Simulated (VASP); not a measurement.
Runs of VASP 6.6.1 on TaSe2. The structure is trigonal, space group P-3m1 (No. 164). The conventional cell has a = 3.510 Å, b = 3.510 Å, c = 6.600 Å, α = 90.00°, β = 90.00°, γ = 120.00°. Ta (site symmetry -3m) is surrounded by 6 Se at 2.60 Å. Se (site symmetry 3m) has 3 Ta at 2.60 Å as nearest neighbours. The cell is a database's computed one.

| level | gap on the mesh (eV) | pressure (GPa) | relaxed volume (Å³/atom) |
| --- | --- | --- | --- |
| vdW-DF | none | 0.0 | (b) |
| vdW-DF2 | none | 0.0 | 25.22 |
| optB88-vdW | none | 0.0 | 22.46 |
| optPBE-vdW | none | 0.0 | (a) |
| optB86b-vdW | none | 0.0 | 21.80 |

Alike in all rows: task relaxation of cell and atoms; potentials or basis VASP PAW PBE potentials, release 64 (Ta_pv, Se); no spin polarisation; cell relaxed; k mesh 9 × 9 × 4; cutoff (eV) 600; smearing fermi-dirac 0.05 eV.

**Question.** Fill in the values left out.

**Answer.** (a) 23.17; (b) 24.59.

Caveats: the PAW data sets were made with another functional, which shifts forces and pressure a little.

A k mesh can miss the band edges, and the runs leave out spin-orbit coupling on Se, Ta.

A gap of «none» marks a metal or a gap under the smearing width.

Runs at the PBE level aren't shown here.

Wall-clock times with 3 atoms in the input: vdW-DF cell relaxation, 5.9 min; optB88-vdW cell relaxation, 8.3 min; vdW-DF2 cell relaxation, 9 min; optPBE-vdW cell relaxation, 10 min; optB86b-vdW cell relaxation, 11 min. They ran on one MPI rank of Intel Xeon 6975P-C (Granite Rapids). This isn't a like-for-like benchmark. The hosts were shared with other jobs, which can slow a run.
